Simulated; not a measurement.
Te2Pd (Merenskyite):

```xyz
3
Lattice="4.0365 0.0000 0.0000 -2.0183 3.4957 0.0000 0.0000 0.0000 5.1262" Properties=species:S:1:pos:R:3 pbc="T T T"
Te    2.0183    1.1652    3.8446
Te    0.0000    2.3305    1.2815
Pd    0.0000    0.0000    0.0000
```

Below is the output of the program for this cell. Logs are shortened: lines on timing, memory, paths and dates and some standing lists are left out, and cuts for length are marked.

```text
Warning: RAYON_NUM_THREADS=2 ignored (pool sized by the plan → 2); use --threads N
Engine: dft, aarch64-unknown-linux-gnu
Pseudopotentials: kind: paw
Pseudopotential: Te, paw, valence charge 16, recommended cutoff 420 eV (normal), Te.paw
Pseudopotential: Pd, paw, valence charge 18, recommended cutoff 420 eV (normal), Pd.paw
Functional definition: SPW92
  exchange = slater_x
  correlation = pw_c
Crystal: 3 atoms, lattice volume = 72.333 Å³
Basis set: ecut = 420 eV, 1409 PW (Γ)
Bands: 30, of which v1, the nominal top of the filled ones, is band 25 counted from 1 (24 counted from 0)
Symmetry: 12 space group operations
Space group: P-3m1 (ITA 164), of the structure as read, at distance tolerance 4.2e-5 Å
k-points: 24 of 144
Non-local potential: Te, projectors of the file, l = 0: 2, l = 1: 2, l = 2: 2, l = 3: 2
Non-local potential: Pd, projectors of the file, l = 0: 2, l = 1: 2, l = 2: 2, l = 3: 1
PAW form: soft (Blöchl's): semilocal exchange-correlation on the pseudo side does not see the compensation charge
PAW frozen core: Te, regenerated for the run's functional, and the local potential with it (the file was generated under x = pbe(κ = 0.804, μ = 0.2195149727645171), c = pbe(β = 0.06672455060314922))
PAW frozen core: Pd, regenerated for the run's functional, and the local potential with it (the file was generated under x = pbe(κ = 0.804, μ = 0.2195149727645171), c = pbe(β = 0.06672455060314922))
PAW one-centre angular grid: Te, 590 points (default); XC on 64 Gauss nodes
[... 526 lines left out ...]
  k-point 2: bands = ["-72.2883", "-38.1132", "-38.1132", "-38.0267", "-24.4537", "-24.4524", "-24.4524", "-24.4497", "-24.4450", "-24.4450", "-24.4213", "-24.4213", "-24.4161", "-24.4161", "0.1703", "0.4579", "7.6941", "7.6941", "8.7049", "9.2607", "9.2607", "10.8056", "11.8419", "11.8510", "11.8510", "14.6614", "14.6614", "17.3783", "18.2550", "18.2550"]
  k-point 23: bands = ["-72.2882", "-38.1152", "-38.1152", "-38.0264", "-24.4565", "-24.4565", "-24.4521", "-24.4436", "-24.4403", "-24.4403", "-24.4189", "-24.4189", "-24.4182", "-24.4181", "1.3239", "1.3239", "7.0747", "7.0747", "8.1177", "8.8836", "9.0235", "9.0235", "9.5131", "10.1427", "10.1427", "15.2379", "15.2379", "19.9565", "19.9844", "19.9844"]
--- Elastic constants: 3 strain directions × 2 members + reference (group order 12) ---
  dense FFT box of the reference and of every strained cell: 30×30×36
  strains applied: 11, 33, 23; error gains: componentwise 1.00 (the most a stress slope's error grows in a printed constant), spectral 1.41 (1 for all six strains in a standard setting)
  reference relaxed by the batch: 6 steps; max|allowed force component| 5.71e-1 eV/Å at the deck's positions, 6.64e-6 at the last accepted step, 6.65e-6 by the solve of record
  largest displacement 5.7e-2 Å; the constants are those of the deck's cell at these positions:
  atoms:
    - { symbol: Te, position: [0.6666666666666665, 0.3333333333333333, 0.7388728499145353] }
    - { symbol: Te, position: [0.3333333333333333, 0.6666666666666666, 0.2611271500854647] }
    - { symbol: Pd, position: [-6.361715824371247e-35, 0.0, 0.0] }
  C = ∂σ_k/∂η_j (tension-positive GPa; Voigt order 11 22 33 23 13 12):
       126.476     54.158     39.379     -7.254     -0.000      0.000
        54.158    126.476     39.379      7.254      0.000     -0.000
        39.408     39.408     76.289      0.000     -0.000     -0.000
        -7.260      7.260      0.000     26.052     -0.000      0.000
        -0.000      0.000      0.000     -0.000     26.052     -7.260
        -0.000      0.000      0.000      0.000     -7.254     36.159
  reference stress σ⁰ (GPa):      1.859      1.859      1.779     -0.000      0.000      0.000
  C* (energy form; C + prestress term) asymmetry max|C*_kj − C*_jk| = 5.064e-2 GPa — a small one proves nothing (zero by symmetry where the batch's group is 432, −43m or m−3m); a large one is finite-difference/SCF noise where every solve meets its electron count
  moduli (Voigt/Reuss/Hill, GPa): K = 66.13/60.79/63.46   G = 30.74/28.24/29.49   E = 76.60   ν = 0.299
  mechanically stable: yes (min eigenvalue of sym C = 22.26 GPa)
  strain η (Voigt 11):  stress-route row diagonal C_11 = 126.48 GPa, energy-path curvature d²(F+E_count+ΔE)/dδ²/Ω₀ = 126.49 GPa
         δ    σ_11 (GPa)             F (eV)   n_scf  n_hpsi   n_pw
    -2.000e-3       1.6059      -20500.1011551       6   17056   1434   relax 5 steps, max|allowed force component| 8.50e-6 eV/Å
     2.000e-3       2.1118      -20500.0978002       6   16942   1435   relax 3 steps, max|allowed force component| 2.70e-5 eV/Å
  strain η (Voigt 33):  stress-route row diagonal C_33 = 76.29 GPa, energy-path curvature d²(F+E_count+ΔE)/dδ²/Ω₀ = 76.22 GPa
         δ    σ_33 (GPa)             F (eV)   n_scf  n_hpsi   n_pw
    -2.000e-3       1.6253      -20500.1011371       6    8680   1434   relax 3 steps, max|allowed force component| 2.98e-7 eV/Å
     2.000e-3       1.9305      -20500.0979362       6    8726   1434   relax 3 steps, max|allowed force component| 4.87e-7 eV/Å
  strain η (Voigt 23):  stress-route row diagonal C_44 = 26.05 GPa, energy-path curvature d²(F+E_count+ΔE)/dδ²/Ω₀ = 25.09 GPa
         δ    σ_23 (GPa)             F (eV)   n_scf  n_hpsi   n_pw
    -2.000e-3      -0.0528      -20500.0995739       6   17061   1434   relax 4 steps, max|allowed force component| 4.78e-7 eV/Å
     2.000e-3       0.0514      -20500.0995738       6   17026   1434   relax 3 steps, max|allowed force component| 1.20e-6 eV/Å
```

What input gives this log?

Elastic constants with LDA, no spin polarisation. The files as run (others can give the same):

input.yaml
```yaml
crystal:
  lattice:
    - [4.0365, 0.0, 0.0]
    - [-2.01825, 3.4957115424, 0.0]
    - [0.0, 0.0, 5.1262]
  atoms:
    - { symbol: Te, position: [0.6666666667, 0.3333333333, 0.75] }
    - { symbol: Te, position: [0.3333333333, 0.6666666667, 0.25] }
    - { symbol: Pd, position: [0.0, 0.0, 0.0] }
hamiltonian:
  xc: lda
  pseudopotentials: { kind: paw }
kpoints:
  mp_grid: { grid: [6, 6, 4] }
scf:
  occupations: { method: fermi_dirac, width: 0.05 }
output:
  forces: true
  stress: true
elastic:
  mode: relaxed_ion
  stencil: two_point
```

Potentials or basis: built-in PAW.
Launch:
```sh
$ dft run input.yaml --threads 2 --pin off --max-ram 5632MiB --backend cpu --events-out ev --progress --plain --runs-dir out
```

Caveat: elastic constants of metals need much finer meshes, so these are rough; the cell's inner coordinates are idealised or old, which leaves forces on the atoms; the PAW data sets come from PBE, with cores solved anew for the run's functional, which leaves a small shift of forces and pressure.

A run of the LDA elastic-constant calculation behind this (3 atoms in its input) took 70 s (wall time) on 2 threads of Arm Neoverse V2, with a peak memory of 0.42 GiB. The host was shared, and the program was a development build.
